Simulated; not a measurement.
## CaWO4, one structure, two calculations

Cell: an entry of the Crystallography Open Database (COD), taken as it stands.

```cif
data_CaWO4
_symmetry_space_group_name_H-M 'I4_1/a:1'
_symmetry_Int_Tables_number 88
_cell_length_a 5.2429
_cell_length_b 5.2429
_cell_length_c 11.3737
_cell_angle_alpha 90.000
_cell_angle_beta 90.000
_cell_angle_gamma 90.000
loop_
_atom_site_label
_atom_site_type_symbol
_atom_site_symmetry_multiplicity
_atom_site_Wyckoff_symbol
_atom_site_fract_x
_atom_site_fract_y
_atom_site_fract_z
Ca Ca 4 b 0.5000 0.0000 0.2500
W W 4 a 0.0000 0.5000 0.2500
O O 16 f 0.1507 0.2586 0.3356
```

One atom of each set is listed; the run and its k-mesh use a cell of 12 atoms with edges of 6.79, 6.79, 6.79 Å.

First run. The numbers come from a DFT calculation (PBE, plane waves and PAW, scalar-relativistic, 420 eV cutoff, Γ-centred 7×7×7 k-points, Fermi–Dirac smearing 0.01 eV).

```json
{"site": "Ca", "V_zz (10²¹ V/m²)": "-1.34", "η": "0.00"}
{"site": "W", "V_zz (10²¹ V/m²)": "15.11", "η": "0.00"}
{"site": "O", "V_zz (10²¹ V/m²)": "2.05", "η": "0.55"}
```

Second run. The same atoms and settings, except that the functional is r2SCAN and the cutoff is 500 eV.

**Question.** Given the first result, estimate the second.

**Answer.** 

| site | V_zz | η | change of V_zz |
| --- | --- | --- | --- |
| Ca | -1.37 | 0.00 | -0.03 |
| W | 15.23 | 0.00 | +0.12 |
| O | 2.29 | 0.50 | +0.24 |

The largest change of V_zz is on O, from 2.05 to 2.29. In per cent, |V_zz| changes by +3 on Ca, +1 on W, +12 on O (all sites that start above 0.5).

Without spin–orbit coupling the gradients at and beside W can be off by some per cent, at some sites by more.
For the first run: The calculated pressure of 6 GPa (PBE) comes partly from the unrelaxed atoms: it is 2.9 GPa once they are relaxed in the same cell. The largest force is 0.8 eV/Å, so the atoms aren't at the calculated equilibrium and relaxing them would move these values.
For the second run: The largest force is 0.3 eV/Å, so the atoms aren't at the calculated equilibrium and relaxing them would move these values.

Run times: 3 timed runs behind this (inputs of 12 atoms) took 78 s to 4.8 min of wall time each, on one thread of Arm Neoverse N1. Launch command: `dft run input.yaml --threads 1 --pin off --max-ram 3072MiB --backend cpu --events-out ev --progress --plain --runs-dir out`. The hosts were shared with other jobs. The program was a development build.
